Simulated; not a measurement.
Input and command of a plane-wave DFT calculation:

```yaml
crystal:
  lattice:
    - [1.7274620851, -2.418307739, 0.0074229871]
    - [1.6905921176, 2.3918512399, 0.0165236032]
    - [0.0335624212, 0.0091525059, 4.8482627128]
  atoms:
    - { symbol: Ta, position: [0.0061843667, 0.555826029, 0.2794245738] }
    - { symbol: Ta, position: [0.5634134056, -0.0120900051, 0.7153748455] }
    - { symbol: H, position: [-0.0695977722, -0.0437360239, 0.0052005807] }
basis:
  ecutwfc: 420
kpoints:
  mp_grid: { grid: [12, 12, 8] }
hamiltonian:
  xc: pbe
scf:
  occupations: { method: gaussian, width: 0.15 }
output:
  forces: true
  stress: true
  eigenvalues: true
relax:
  adjacent_minimum: "off"
  f_tol: 0.01
  max_steps: 80
  cell: { stress_tol: 0.1 }
```

```bash
dft run input.yaml --threads 1 --pin off --max-ram 2560MiB --backend cpu --events-out ev --progress --plain --runs-dir out
```

Processor: Arm Neoverse V2, 1 thread, on a host shared with other jobs.

**Question.** Estimate time, memory and problem size.

**Answer.** About 4 min on 1 thread of Arm Neoverse V2, with other jobs on the host, peak memory 0.69 GiB. It solves 18 bands at 580 k points (the mesh reduced by the symmetry that the task leaves, which can be less than the crystal's) with about 763 plane waves (on the last cell), in 42 SCF iterations over 7 ionic steps.
